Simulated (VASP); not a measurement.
**TiS2: single point with PBE**

TiS2:

```
Ti S
1.0
     3.41200    0.00000    0.00000
    -1.70600    2.95488    0.00000
     0.00000    0.00000    5.69500
Ti S
1 2
Cartesian
  0.0000 0.0000 0.0000
  1.7060 0.9850 4.2713
  0.0000 1.9699 1.4238
```

```json
{
  "Program": "VASP 6.6.1",
  "Task": "single point",
  "Functional": "PBE",
  "Potentials or basis": "VASP PAW PBE potentials, release 64 (Ti_sv, S)",
  "Cutoff": "520 eV",
  "k mesh": "9 × 9 × 5",
  "Occupations": "fermi-dirac, width 0.05 eV",
  "Spin": "no spin polarisation",
  "Further INCAR settings": "ALGO = Normal; EDIFF = 1e-07; NBANDS = 19"
}
```

```yaml
Pressure: 0.3 GPa
Largest_force: 0.128 eV/Å
Band_gap_on_the_k_mesh: none (metal or under the smearing width)
```

Forces in eV/Å, atoms in the order of the input:
```
Ti   0.000  0.000  0.000
S    0.000  0.000  0.128
S    0.000  0.000 -0.128
```

Stress tensor (GPa, compression positive):
```
-0.03  0.00  0.00
 0.00 -0.03  0.00
 0.00  0.00  1.07
```

Levels at points of the mesh, in eV from the Fermi level:
| k point | band 9 | band 10 | band 11 | band 12 | band 13 | band 14 | band 15 | band 16 |
| --- | --- | --- | --- | --- | --- | --- | --- | --- |
| (0.00, 0.00, 0.00) | -2.77 | -0.03 | 0.07 | 0.07 | 0.49 | 0.49 | 0.90 | 3.43 |

Run time: 49 s on 1 thread of Intel(R) Xeon(R) Platinum 8488C (Sapphire Rapids), with other jobs on the host, peak memory 0.2 GiB.
